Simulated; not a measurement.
Set up this calculation, as the native input.

```yaml
Task: single point
Functional: LDA
Potentials_or_basis: all-electron LAPW, scalar-relativistic
Cutoff: 373 eV (chosen from the basis error)
Basis_error_allowed: 0.002 eV/atom
k_mesh: 7 × 7 × 7
Occupations: gaussian, width 0.05 eV
Spin: collinear spin, ferromagnetic start
Starting_moments: "[3.0, 0.0, 0.0, 0.0] μB"
Fixed_moment: 3 μB
Hubbard_terms: Ag d U = 6 eV, Cr d U = 6 eV
```

Crystal: CrAgO2.

```
Cr Ag O
1.0
     1.49250    0.86170    6.17000
    -1.49250    0.86170    6.17000
     0.00000   -1.72339    6.17000
Cr Ag O
1 1 2
Cartesian
  0.0000 0.0000 9.2550
  0.0000 0.0000 0.0000
  0.0000 0.0000 2.0713
  0.0000 0.0000 16.4387
```

One way to write it, as run:

input.yaml

```yaml
crystal:
  lattice:
    - [1.49250042, 0.86169552, 6.16999799]
    - [-1.49250042, 0.86169552, 6.16999799]
    - [0.0, -1.72339103, 6.16999799]
  atoms:
    - { symbol: Cr, position: [0.5, 0.5, 0.5], spin: 3.0 }
    - { symbol: Ag, position: [0.0, 0.0, 0.0] }
    - { symbol: O, position: [0.1119, 0.1119, 0.1119] }
    - { symbol: O, position: [0.8881, 0.8881, 0.8881] }
kpoints:
  mp_grid: { grid: [7, 7, 7] }
scf:
  occupations: { method: gaussian, width: 0.05 }
hamiltonian:
  xc: lda
  pseudopotentials: { kind: all_electron, lapw: { basis_error: 0.002 } }
  hubbard:
    sites: [{ species: Ag, l: d, u_eff: 6 }, { species: Cr, l: d, u_eff: 6 }]
    double_counting: fll
    projectors: ortho-atomic
magnetization:
  spin_polarized: true
  initial_magnetization: 3.0
  spin_locking: { lock_magnetization: hard }
output:
  forces: true
  stress: true
  eigenvalues: true
  hubbard: {}
```

Potentials or basis: all-electron LAPW, scalar-relativistic.

Launch:

```console
$ dft run input.yaml --threads 4 --pin off --max-ram 12288MiB --backend cpu --events-out ev --progress --plain --runs-dir out
```

Results of the run:

The pressure is -2.7 GPa and the largest force is 0.690 eV/Å. The absolute moment is 3.33 μB per cell. The site moments are Cr +2.82; Ag +0.01; O -0.07 μB.

Caveat: the magnetic state may not be the lowest; U is the effective U less J, on atomic orbitals that reach past the spheres; the total moment is fixed, so each spin has its own Fermi level.

Wall time 2.3 min on 4 threads of Intel(R) Xeon(R) Processor @ 2.50GHz (Skylake/Cascade Lake), on a shared host, peak memory 1.5 GiB.
